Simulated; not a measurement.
# NbC (Niobocarbide) (Fm-3m): further runs

The runs below take NbC (Niobocarbide) through relaxation of cell and atoms, with revPBE+D4, BLYP+D3(BJ).

Everything below comes from runs of the program. Logs are shortened: lines on timing, memory, paths and dates and some standing lists are left out, and cuts for length are marked.

### 1 The crystal as given

Symmetry: Fm-3m, No. 225, cubic system. The conventional cell has a = 4.469 Å, b = 4.469 Å, c = 4.469 Å, α = 90.00°, β = 90.00°, γ = 90.00°. Nb (site symmetry m-3m) has 6 C at 2.23 Å as nearest neighbours. C (site symmetry m-3m) has 6 Nb at 2.23 Å as nearest neighbours.

### 2 Relaxation of cell and atoms, revPBE+D4

input.yaml

```yaml
crystal:
  lattice:
    - [0.0, 2.23455, 2.23455]
    - [2.23455, 0.0, 2.23455]
    - [2.23455, 2.23455, 0.0]
  atoms:
    - { symbol: Nb, position: [0.0, 0.0, 0.0] }
    - { symbol: C, position: [0.5, 0.5, 0.5] }
hamiltonian:
  xc: revpbe
  pseudopotentials: { kind: paw }
  dispersion: d4
kpoints:
  mp_grid: { grid: [10, 10, 10] }
scf:
  occupations: { method: fermi_dirac, width: 0.05 }
output:
  forces: true
  stress: true
relax:
  f_tol: 0.01
  max_steps: 40
  cell: { stress_tol: 0.05 }
```

Potentials or basis: built-in PAW.

Command:

```bash
$ dft run input.yaml --threads 2 --pin off --max-ram 5632MiB --backend cpu --events-out ev --progress --plain --runs-dir out
```

Output:

```text
Warning: RAYON_NUM_THREADS=2 ignored (pool sized by the plan → 2); use --threads N
Engine: dft, aarch64-unknown-linux-gnu
Pseudopotentials: kind: paw
Pseudopotential: Nb, paw, valence charge 13, recommended cutoff 420 eV (normal), Nb.paw
Pseudopotential: C, paw, valence charge 4, recommended cutoff 420 eV (normal), C.paw
Functional definition: revPBE
  parameter kappa = 1.245
  parameter beta = 0.06672455060314922
  exchange = pbe_x(kappa = kappa, mu = beta*pi^2/3)
  correlation = pbe_c(beta = beta)
Crystal: 2 atoms, lattice volume = 22.315 Å³
Basis set: ecut = 420 eV, 411 PW (Γ), exchange–correlation on 48×48×48 points (8 copies of the dense FFT grid, shifted against one another)
Bands: 13, of which v1, the nominal top of the filled ones, is band 9 counted from 1 (8 counted from 0)
Symmetry: 48 space group operations
Space group: Fm-3m (ITA 225), of the structure as read, at distance tolerance 2.8e-5 Å
k-points: 47 of 1000
Non-local potential: Nb, projectors of the file, l = 0: 3, l = 1: 2, l = 2: 2, l = 3: 1
Non-local potential: C, projectors of the file, l = 0: 2, l = 1: 2, l = 2: 1
PAW form: soft (Blöchl's): semilocal exchange-correlation on the pseudo side does not see the compensation charge
PAW frozen core: Nb, regenerated for the run's functional, and the local potential with it (the file was generated under x = pbe(κ = 0.804, μ = 0.2195149727645171), c = pbe(β = 0.06672455060314922))
PAW frozen core: C, regenerated for the run's functional, and the local potential with it (the file was generated under x = pbe(κ = 0.804, μ = 0.2195149727645171), c = pbe(β = 0.06672455060314922))
PAW one-centre angular grid: Nb, 590 points (default); XC on 64 Gauss nodes
PAW one-centre angular grid: C, 110 points (default); XC on 64 Gauss nodes
Initial density: superposition of atomic densities (neutral atoms: chi_scale 0, normalization atom), corrected by the library's trained network
Initial wavefunctions: pseudopotential atomic-orbital guess
Functional: x = revpbe(κ = 1.245, μ = 0.2195149727645171), c = pbe(β = 0.06672455060314922)
SCF iter   1: F=—  HF=-4811.324661 eV  |F-HF|=—  |Δ(HF+E_count)|=         —  Δρ=3.38e-3  dr2=2.67e-3  ethr=1.77e-3  ⟨swp⟩=5.2  Hψ=3185  notcnv=0
preconditioner: auto → none  [insulator: Δε(μ)=0.299 eV  Ē_g=9.400 eV  σ=0.050 eV  W_gap=0.89  n_scr=8 (ndim 8)  ℏωp=23.6 eV  f_vac=0.000  D(μ)=0.26/eV (n_scr^D=0)  ε∞_Penn≈7.3]
SCF iter   2: F=—  HF=-4811.324309 eV  |F-HF|=—  |Δ(HF+E_count)|=   3.51e-4  Δρ=1.67e-3  dr2=5.93e-4  ethr=1.57e-5  ⟨swp⟩=1.4  Hψ=1064  notcnv=0
SCF iter   3: F=—  HF=-4811.324277 eV  |F-HF|=—  |Δ(HF+E_count)|=   3.22e-5  Δρ=1.62e-4  dr2=4.55e-6  ethr=3.49e-6  ⟨swp⟩=2.2  Hψ=742  notcnv=0
SCF iter   4: F=—  HF=-4811.324274 eV  |F-HF|=—  |Δ(HF+E_count)|=   3.72e-6  Δρ=3.16e-5  dr2=6.68e-8  ethr=2.67e-8  ⟨swp⟩=2.0  Hψ=956  notcnv=0
iter 5 did not close the SCF: its close was put off for the readings that it lacked (scf_convergence_deferred on its scf_iter line)
SCF iter   5: F=-4811.324274 eV  HF=-4811.324274 eV  |F-HF|=4.57e-9  |Δ(HF+E_count)|=   1.02e-7  Δρ=6.27e-6  dr2=2.22e-9  ethr=3.93e-10  ⟨swp⟩=3.0  Hψ=1033  notcnv=0
[... 74 lines left out ...]
SCF iter   5: F=-4811.328177 eV  HF=-4811.328177 eV  |F-HF|=3.64e-12  |Δ(HF+E_count)|=    0.00e0  Δρ=1.02e-7  dr2=2.96e-12  ethr=1.00e-12  ⟨swp⟩=1.0  Hψ=611  notcnv=0
iter 6 did not close the SCF: its close was put off for the readings that it lacked (scf_convergence_deferred on its scf_iter line)
SCF iter   6: F=-4811.328177 eV  HF=-4811.328177 eV  |F-HF|=2.73e-12  |Δ(HF+E_count)|=  9.09e-13  Δρ=3.81e-8  dr2=4.17e-13  ethr=1.00e-12  ⟨swp⟩=1.0  Hψ=611  notcnv=0
SCF iter   7: F=-4811.328177 eV  HF=-4811.328177 eV  |F-HF|=1.82e-12  |Δ(HF+E_count)|=  9.09e-13  Δρ=2.98e-8  dr2=2.53e-13  ethr=1.00e-12  ⟨swp⟩=2.2  Hψ=1812  notcnv=0
SCF 6 converged in 7 iterations: F = -4811.328177 eV  dr2 = 2.53e-13
relax step   6: F+E_penalty+E_count = -4811.32817693 eV  Δ(F+E_penalty+E_count) = -1.819e-12 eV  max|allowed force component| = 2.630e-30 eV/Å  Δτ_max = 0.0000 Å  P = -0.001 GPa  Ω = 22.014 Å³  stress off target by 9.01e-4 GPa  SCF on the basis re-selected at this cell (its energy is not comparable with the rows above)  (7 SCF iters)
basis re-selected at this cell: Δ(F+E_penalty+E_count) = -1.819e-12 eV, ΔP = -0.000 GPa vs the last step (what re-selecting the basis moved, of the pressure what is left beyond the Pulay correction that the steps carried, after the strain that the cell walked since its last selection, with what the two solves' SCF thresholds leave and, on support functions, any second-order correction that the steps lacked; it is no measure of the basis error at this ecutwfc). This SCF's stress stands 9.01e-4 GPa from its target on what of the cell is left free (relax.cell.stress_tol is 5.00e-2 GPa) and its largest allowed force component is 2.63e-30 eV/Å (relax.f_tol is 1.00e-2 eV/Å): within both
SCF converged after 7 iterations
Free energy (F): -4811.328177 eV
Harris-Foulkes:  -4811.328177 eV  (|F-HF|=1.82e-12)
Internal energy: -4811.325394 eV  (E = F + TS)
E sigma→0 (E₀):  -4811.326786 eV
Entropy (-TS):   -0.002783 eV (-1.391 meV/atom)
Fermi energy:    19.087969 eV
--- Per-component energies (eV) ---
  E_band       = -27.345285
  E_kinetic    = 485.784754
  E_local      = -690.531850  (includes V_loc(G=0)·N_el)
  E_nonlocal   = 142.749534
  E_hartree    = 210.819356
  E_xc         = -225.846127
  E_vxc        = -275.311913  (∫ρ·V_xc dr)
  E_paw        = -3176.935436  (= ΣΔE_a)
  E_vpaw       = -111.674538  (= ΣTr[D̂ρ^β])
  E_aug_tail   = 0.000011  (compensation charges beyond the density's cutoff)
  E_ewald      = -1556.074379
  E_disp       = -1.217699  (pairwise vdW)
  E_core_change = -0.073560  (= ΣΔE_core)
  E_smearing   = -0.002783  (= −TS)
  E_closure    = 0.000000  (closes the sum)
  Σ components = -4811.328177   (vs F -4811.328177, Δ=0.00e0)
--- Forces (eV/Å), atoms counted from 1 ---
  atom   1  Nb    -0.00000000    -0.00000000     0.00000000
  atom   2  C      0.00000000    -0.00000000    -0.00000000
  max |Σ_I F_I| component: 4.27e-30 eV/Å
--- Stress (GPa, compression-positive) ---
       -0.000901       0.000000      -0.000000
        0.000000      -0.000901       0.000000
       -0.000000      -0.000000      -0.000901
  P = ⅓ Tr σ = -0.0009 GPa (-0.009 kbar)
--- Band table (eV; the first three rows and the last of 47) ---
  k-point 0: bands = ["-36.5772", "-12.2874", "-12.2874", "-12.2874", "5.6102", "17.8201", "17.8201", "17.8201", "18.9226", "18.9226", "18.9226", "19.5112", "19.5112"]
  k-point 1: bands = ["-36.5664", "-12.3774", "-12.2957", "-12.2957", "5.8660", "16.8339", "17.1973", "17.1973", "18.3226", "18.3226", "19.4316", "21.2418", "21.2418"]
  k-point 2: bands = ["-36.5381", "-12.6068", "-12.3171", "-12.3171", "6.5748", "15.2404", "15.8428", "15.8428", "18.9289", "18.9289", "20.0059", "23.4377", "23.4377"]
  k-point 46: bands = ["-36.4250", "-12.9006", "-12.7549", "-12.6043", "7.6547", "14.6803", "14.7104", "14.8493", "19.9324", "21.4227", "22.4641", "24.0059", "25.0114"]
--- Relaxed structure (4 steps of the walk, 4 accepted, 2 SCFs on fresh bases) ---
  F+E_penalty+E_count = -4811.32817693 eV   max|allowed force component| = 2.630e-30 eV/Å   (the final SCF, on the basis selected at the relaxed cell)
  cell:  # Å, volume = 22.0143 Å³
    - [8.025210951810555e-34, 2.2244623771337615, 2.2244623771337615]
    - [2.2244623771337615, 3.948913325494083e-34, 2.2244623771337615]
    - [2.2244623771337615, 2.2244623771337615, -2.5476860164477946e-34]
  atoms:
    - { symbol: Nb, position: [-2.6933973624221216e-36, 2.917847142624495e-36, 3.1422969228263286e-36] }
    - { symbol: C, position: [0.5, 0.5, 0.5] }
```

Run time: 4.9 s. Hardware: 2 threads of Arm Neoverse V1, shared host; peak memory 0.29 GiB.

What came out:

```
Free energy                            : -4811.3282 eV
Relaxed volume                         : 11.01 Å³/atom
Relaxed cell                           : a = 3.146 Å, b = 3.146 Å, c = 3.146 Å, α = 60.00°, β = 60.00°, γ = 60.00°
Space group after relaxing (to 0.05 Å) : Fm-3m (No. 225)
Energy gained by relaxing              : 2.0 meV/atom
Ionic steps                            : 6
Pressure after relaxing                : 0.0 GPa
Band gap on the k mesh                 : none (metal or under the smearing width)
```

Step by step:
```
step  energy change (eV)  largest force (eV/Å)  volume (Å³)
   1              0.0000                0.0000        22.32
   2             -0.0036                0.0000        21.87
   3             -0.0043                0.0000        22.02
   4             -0.0039                0.0000        22.02
   5             -0.0039                0.0000        22.01
   6             -0.0039                0.0000        22.01
```

Final structure:
```
Nb C
1.0
     0.00000    2.22446    2.22446
     2.22446    0.00000    2.22446
     2.22446    2.22446    0.00000
Nb C
1 1
Direct
  0.00000 0.00000 0.00000
  0.50000 0.50000 0.50000
```

Caveat: the plane-wave basis is chosen anew once the cell has moved, so the energies of steps on either side of that aren't comparable; pairwise dispersion overbinds metals, which lowers pressure and volume; the PAW data sets come from PBE, with cores solved anew for the run's functional, which leaves a small shift of forces and pressure.

### 3 Relaxation of cell and atoms, BLYP+D3(BJ)

input.yaml: that of step 2 with these lines changed.

```diff
@@ -9,5 +9,5 @@
 hamiltonian:
-  xc: revpbe
+  xc: blyp
   pseudopotentials: { kind: paw }
-  dispersion: d4
+  dispersion: d3bj
 kpoints:
```

Potentials or basis: built-in PAW.

Command:

```bash
$ dft run input.yaml --threads 2 --pin off --max-ram 5632MiB --backend cpu --events-out ev --progress --plain --runs-dir out
```

Output:

```text
Warning: RAYON_NUM_THREADS=2 ignored (pool sized by the plan → 2); use --threads N
Engine: dft, aarch64-unknown-linux-gnu
Pseudopotentials: kind: paw
Pseudopotential: Nb, paw, valence charge 13, recommended cutoff 420 eV (normal), Nb.paw
Pseudopotential: C, paw, valence charge 4, recommended cutoff 420 eV (normal), C.paw
Functional definition: BLYP
  parameter beta = 0.0042
  parameter a = 0.04918
  parameter b = 0.132
  parameter c = 0.2533
  parameter d = 0.349
  exchange = b88_x(beta = beta)
  correlation = lyp_c(a = a, b = b, c = c, d = d)
Crystal: 2 atoms, lattice volume = 22.315 Å³
Basis set: ecut = 420 eV, 411 PW (Γ), exchange–correlation on 48×48×48 points (8 copies of the dense FFT grid, shifted against one another)
Bands: 13, of which v1, the nominal top of the filled ones, is band 9 counted from 1 (8 counted from 0)
Symmetry: 48 space group operations
Space group: Fm-3m (ITA 225), of the structure as read, at distance tolerance 2.8e-5 Å
k-points: 47 of 1000
Non-local potential: Nb, projectors of the file, l = 0: 3, l = 1: 2, l = 2: 2, l = 3: 1
Non-local potential: C, projectors of the file, l = 0: 2, l = 1: 2, l = 2: 1
PAW form: soft (Blöchl's): semilocal exchange-correlation on the pseudo side does not see the compensation charge
PAW frozen core: Nb, regenerated for the run's functional, and the local potential with it (the file was generated under x = pbe(κ = 0.804, μ = 0.2195149727645171), c = pbe(β = 0.06672455060314922))
PAW frozen core: C, regenerated for the run's functional, and the local potential with it (the file was generated under x = pbe(κ = 0.804, μ = 0.2195149727645171), c = pbe(β = 0.06672455060314922))
PAW one-centre angular grid: Nb, 590 points (default); XC on 64 Gauss nodes
PAW one-centre angular grid: C, 110 points (default); XC on 64 Gauss nodes
[... 70 lines left out ...]
  E_hartree    = 213.736424
  E_xc         = -221.720918
  E_vxc        = -269.898305  (∫ρ·V_xc dr)
  E_paw        = -3189.644394  (= ΣΔE_a)
  E_vpaw       = -113.037923  (= ΣTr[D̂ρ^β])
  E_aug_tail   = 0.000014  (compensation charges beyond the density's cutoff)
  E_ewald      = -1553.942139
  E_disp       = -2.263046  (pairwise vdW)
  E_core_change = 0.088458  (= ΣΔE_core)
  E_smearing   = -0.002870  (= −TS)
  E_closure    = 0.000000  (closes the sum)
  Σ components = -4820.070663   (vs F -4820.070663, Δ=0.00e0)
--- Forces (eV/Å), atoms counted from 1 ---
  atom   1  Nb    -0.00000000     0.00000000    -0.00000000
  atom   2  C      0.00000000    -0.00000000    -0.00000000
  max |Σ_I F_I| component: 2.26e-29 eV/Å
--- Stress (GPa, compression-positive) ---
       -0.040811      -0.000000      -0.000000
       -0.000000      -0.040811      -0.000000
       -0.000000      -0.000000      -0.040811
  P = ⅓ Tr σ = -0.0408 GPa (-0.408 kbar)
--- Band table (eV; the first three rows and the last of 47) ---
  k-point 0: bands = ["-36.3664", "-12.0675", "-12.0675", "-12.0675", "6.1177", "18.1874", "18.1874", "18.1874", "19.2129", "19.2129", "19.2129", "19.8441", "19.8441"]
  k-point 1: bands = ["-36.3561", "-12.1536", "-12.0754", "-12.0754", "6.3678", "17.2119", "17.5426", "17.5426", "18.6683", "18.6683", "19.7451", "21.5290", "21.5290"]
  k-point 2: bands = ["-36.3288", "-12.3738", "-12.0962", "-12.0962", "7.0611", "15.6542", "16.1992", "16.1992", "19.2645", "19.2645", "20.3504", "23.6863", "23.6863"]
  k-point 46: bands = ["-36.2200", "-12.6569", "-12.5172", "-12.3725", "8.0738", "15.0880", "15.1602", "15.3247", "20.2488", "21.6889", "22.6691", "24.2661", "25.2414"]
--- Relaxed structure (3 steps of the walk, 3 accepted, 1 SCFs on fresh bases) ---
  F+E_penalty+E_count = -4820.07066270 eV   max|allowed force component| = 1.104e-29 eV/Å   (the final SCF, on the basis selected at the relaxed cell)
  cell:  # Å, volume = 22.1051 Å³
    - [-3.5158067026979576e-33, 2.22751467148164, 2.22751467148164]
    - [2.22751467148164, -4.7896497109218544e-33, 2.22751467148164]
    - [2.22751467148164, 2.22751467148164, -7.337335727369651e-33]
  atoms:
    - { symbol: Nb, position: [-1.5711484614187437e-36, 1.290586236165117e-36, 1.739485796571624e-36] }
    - { symbol: C, position: [0.49999999999999994, 0.49999999999999994, 0.49999999999999994] }
```

It took 2.5 s on 2 threads of Arm Neoverse V1, shared host; peak memory 0.29 GiB.

What came out:

```yaml
Free_energy: -4820.0707 eV
Relaxed_volume: 11.05 Å³/atom
Relaxed_cell: a = 3.150 Å, b = 3.150 Å, c = 3.150 Å, α = 60.00°, β = 60.00°, γ = 60.00°
Space_group_after_relaxing_to_0.05_Å: Fm-3m (No. 225)
Energy_gained_by_relaxing: 1.0 meV/atom
Ionic_steps: 4
Pressure_after_relaxing: 0.0 GPa
Band_gap_on_the_k_mesh: none (metal or under the smearing width)
```

The path:
| step | energy change (eV) | largest force (eV/Å) | volume (Å³) |
| --- | --- | --- | --- |
| 1 | 0.0000 | 0.0000 | 22.32 |
| 2 | -0.0020 | 0.0000 | 22.00 |
| 3 | -0.0023 | 0.0000 | 22.11 |
| 4 | -0.0020 | 0.0000 | 22.11 |

Final structure:
```xyz
2
Lattice="0.0000 2.2275 2.2275 2.2275 0.0000 2.2275 2.2275 2.2275 0.0000" Properties=species:S:1:pos:R:3 pbc="T T T"
Nb    0.0000    0.0000    0.0000
C     2.2275    2.2275    2.2275
```

Caveat: the plane-wave basis is chosen anew once the cell has moved, so the energies of steps on either side of that aren't comparable; pairwise dispersion overbinds metals, which lowers pressure and volume; the PAW data sets come from PBE, with cores solved anew for the run's functional, which leaves a small shift of forces and pressure.
